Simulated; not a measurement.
**Time against size: PBE, supercells of SiO2, on 8 × H100**

The runs below are of the program on a node with eight NVIDIA H100 80GB cards and 96 AMD EPYC 7R13 cores, one at a time and with no other job on the machine; times are wall-clock times from launch to exit. Times and memory are rounded to two significant figures, and ratios are formed from the unrounded values. A row is a single run, so small differences between rows aren't established. System services beside the runs took up to 2 cores (rounded up). Precision is the program's default, which can work at lower precision in parts of a run. Card memory is the largest of readings taken every 0.4 s, so short peaks can be missed, and it isn't given for runs under about 3 s. It shows what a run took, which needn't be the least that it can run in: the program holds more work at once where threads and free memory allow.

The smallest member is a 3×3×4 supercell of SiO2 (I-42d), atoms displaced at random by about 0.04 Å along each cell vector. Its input:

```yaml
crystal:
  lattice:
    - [-7.431870, 7.431870, 10.967013]
    - [7.431870, -7.431870, 10.967013]
    - [9.909160, 9.909160, -14.622684]
  atoms:
    - { symbol: Si, position: [0.006157, -0.001745, 0.000780] }
    - { symbol: Si, position: [0.250386, 0.085533, 0.122231] }
    - { symbol: O, position: [0.123908, 0.071950, 0.084574] }
    # ... 212 more atoms, left out here ...
    - { symbol: O, position: [0.961483, 0.677263, 0.912226] }
kpoints:
  mp_grid: { grid: [1, 1, 1] }
hamiltonian:
  xc: pbe
  pseudopotentials: { paw: { folder: soft_1 } }
scf:
  occupations: { method: fixed }
output: { forces: true }
```

The program chose a cutoff of 420 eV. The folder soft_1 holds one of the program's own sets of PAW files, generated with PBE and used with every functional where the input names it.

Command, without the flags for output files and display:

```bash
dft run input.yaml --backend cuda --devices 0,1,2,3,4,5,6,7
```

```
atoms  electrons  k mesh  k points  plane waves  dense FFT grid  bands at the start  SCF iterations  threads           the cards share  wall time  SCF clock  outside it  host memory (GiB)  fullest card (GiB)                                                 remarks
  216       1152   1×1×1         1        63153     108×108×144                 792              11       48  the one k point, in part      8.2 s      1.3 s       6.9 s                3.0                 5.3                                           bands 792→760
  384       2048   1×1×1         1       112125     144×144×144                1408              11       48  the one k point, in part      9.6 s      2.0 s       7.6 s                3.5                  11                                         bands 1408→1358
  480       2560   1×1×1         1       140245     144×144×180                1760              11       48  the one k point, in part       11 s      2.5 s       8.4 s                4.2                  15                                         bands 1760→1699
  750       4000   1×1×1         1       219265     180×180×180                2750              11       48  the one k point, in part       18 s      4.9 s        13 s                5.9                  31                  bands 2750→2659; real-space projectors
 1512       8064   1×1×1         1       441981     216×216×240                5544              12       48  the one k point, in part       70 s       20 s        50 s                 15                  47  tables rebuilt; bands 5544→5368; real-space projectors
```

The SCF clock is the program's own. It runs from the start of the first SCF loop to the final result and holds forces, stress, later SCFs and response steps. Outside it lie start-up, exit and the set-up ahead of the first loop, which depends on the cell and the method.

Runs at Γ alone can use real arithmetic, which is cheaper than at other k points.

«tables rebuilt»: for want of memory the program worked from the factors of the projector tables and didn't hold the whole tables, which saves memory and can cost time. «bands a→b»: once the levels showed a gap the program dropped high empty bands and went on with b of the a at the start. «real-space projectors»: the card applied the projectors on the grid points about the atoms, another method than in rows without this remark. Rows whose remarks tell of memory aren't like for like with rows without. Of long logs only the start and the end were kept, so a limit that memory set in between can be missed. Where the cards share one k point, they share only part of the work.

One k point is too coarse a mesh for the properties of small cells; the series shows cost alone.

Of the smallest member's 8.2 s, 6.9 s lies outside the SCF clock, so the wall time grows less with size than the clocked work: from 216 to 750 atoms the wall time changes by a factor of 2.1, and the time on the SCF clock by 3.8. The smallest member has under 2 s on the SCF clock, so these factors are rough.

Question: How long does the member with 1080 atoms take (1×1×1 mesh, 1 k point, 315715 plane waves, 3960 bands)?

Answer: 33 s, in 11 SCF iterations, with 9.4 GiB of host memory and 60 GiB on the fullest card. Of the wall time 9.5 s is on the SCF clock and 24 s outside. The cards share the one k point, in part, with 48 host threads. Remarks: bands 3960→3832; real-space projectors.
